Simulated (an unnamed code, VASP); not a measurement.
**One calculation of CdSe, two programs**

INCAR

```
SYSTEM = CdSe
ALGO = Fast
EDIFF = 1E-7
ENCUT = 520
GGA = PE
ISIF = 2
ISMEAR = 0
LASPH = .TRUE.
LCHARG = .TRUE.
LELF = .TRUE.
LREAL = .FALSE.
LVHAR = .TRUE.
LWAVE = .FALSE.
NBANDS = 26
NELM = 100
PREC = Accurate
SIGMA = 0.02
```

Contents of KPOINTS:

```
k-points
0
G
  9 9 6
  0 0 0
```

File POSCAR:

```
CdSe
1.0
    4.5391913263      0.0000000000      0.0000000000
   -2.2695956631      3.9310550012      0.0000000000
    0.0000000000      0.0000000000      7.3384000339
Cd Se
2 2
Direct
    0.3333333300      0.6666666700      0.0082567711
    0.6666666700      0.3333333300      0.5082567711
    0.3333333300      0.6666666700      0.3667432289
    0.6666666700      0.3333333300      0.8667432289
```

Input for the unnamed code:

```yaml
crystal:
  lattice:
    - [4.5391913263, 0.0, 0.0]
    - [-2.2695956631, 3.9310550012, 0.0]
    - [0.0, 0.0, 7.3384000339]
  atoms:
    - { symbol: Cd, position: [0.33333333, 0.66666667, 0.0082567711] }
    - { symbol: Cd, position: [0.66666667, 0.33333333, 0.5082567711] }
    - { symbol: Se, position: [0.33333333, 0.66666667, 0.3667432289] }
    - { symbol: Se, position: [0.66666667, 0.33333333, 0.8667432289] }
basis:
  ecutwfc: 420
kpoints:
  mp_grid: { grid: [9, 9, 6] }
hamiltonian:
  xc: pbe
scf:
  occupations: { method: gaussian, width: 0.02 }
output:
  forces: true
  stress: true
  eigenvalues: true
```

Alike in both runs: task single point; functional PBE; k mesh 9 × 9 × 6; occupations gaussian, width 0.02 eV; no spin polarisation.

|  | VASP | unnamed code |
| --- | --- | --- |
| version | VASP 6.6.1 | unnamed code |
| potentials or method | VASP PAW PBE potentials, release 64 (Cd, Se) | scalar-relativistic, plane waves, PAW |
| plane-wave cutoff (eV) | 520 | 420 |
| valence electrons in the cell | 36 | 72 |

VASP gave:

| Quantity | Value |
| --- | --- |
| gap on the k mesh at the Fermi level (eV) | 0.30 |
| least direct gap on the mesh (eV) | 0.30 |
| pressure (GPa) | -2.9 |
| largest component of the traceless stress (GPa) | 1.70 |
| rms of the force components (eV/Å) | 0.304 |

Q: Which values does the unnamed code return?

A: gap on the k mesh at the Fermi level (eV): 0.31; least direct gap on the mesh (eV): 0.31; pressure (GPa): -3.1; largest component of the traceless stress (GPa): 1.62; rms of the force components (eV/Å): 0.294.

Atom by atom the forces differ by 0.009 eV/Å (rms over components). With one functional, cell and mesh, what is left measures potentials, basis and numerics. The two sets of potentials don't hold the same shells in valence.

Run times:

- unnamed code: 37 s of wall time on 1 thread (processor not recorded), started by `dft run input.yaml --threads 1 --pin off --max-ram 1331MiB --backend cpu --events-out ev --progress --plain --runs-dir out`.

Each time is that of a single run on a host shared with other jobs, which can slow it. A run may also have computed things that aren't shown. The unnamed code was a development build.
